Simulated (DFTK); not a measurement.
The system is CaF2.

```
CELL_PARAMETERS angstrom
3.74957 0.00000 0.00000
0.00000 3.74957 0.00000
0.00000 0.00000 3.02289
ATOMIC_POSITIONS crystal
Ca 0.00000 0.00000 0.50000
F 0.50000 0.00000 0.00000
F 0.00000 0.50000 0.00000
```

The cell comes from a database or a generator and needn't be the stable form of this composition.

| Item | Value |
| --- | --- |
| Program | DFTK 0.8.2 |
| Task | single point |
| Functional | PBE |
| Potentials or basis | dojo.nc.sr.pbe.v0_4_1.standard.upf (PBE) |
| Cutoff | 1143 eV |
| k mesh | 7 × 7 × 9 |
| Occupations | fermi-dirac, width 0.05 eV |
| Spin | no spin polarisation |

On this cell: pressure -0.5 GPa; largest force under 0.003 eV/Å; band gap on the k mesh 5.22 eV, indirect (least direct gap 5.76 eV).

The same run follows on a disturbed copy (atoms moved at random, drawn with an rms of 0.05 Å):

```
Ca F
1.0
     3.74957    0.00000    0.00000
     0.00000    3.74957    0.00000
     0.00000    0.00000    3.02289
Ca F
1 2
Cartesian
  -0.0087 0.0254 1.5483
  1.8654 -0.0399 0.0300
  0.0448 1.8963 0.0009
```

Problem. What does the disturbed cell give?

Solution. The energy moves by +4.6 meV/atom; pressure -0.4 GPa; largest force 0.298 eV/Å; band gap on the k mesh 5.22 eV, indirect (least direct gap 5.75 eV).

Forces on the atoms (eV/Å):
```
Ca   0.039 -0.055 -0.057
F    0.171  0.242  0.034
F   -0.210 -0.186  0.023
```

Stress tensor (GPa, compression positive):
```
-0.38  0.12  0.03
 0.12 -0.35  0.03
 0.03  0.03 -0.55
```

Caveats: an odd mesh through Γ misses points on the zone boundary, where band edges often lie.

Timing: of two timed runs behind this (PBE single point; inputs of 3 atoms), the shorter needed 2.4 min of wall time and the longer 17 min, on one thread of Intel Xeon 6975P-C (Granite Rapids). Launch command: `julia --threads=1 run.jl`. The hosts were shared with other jobs.
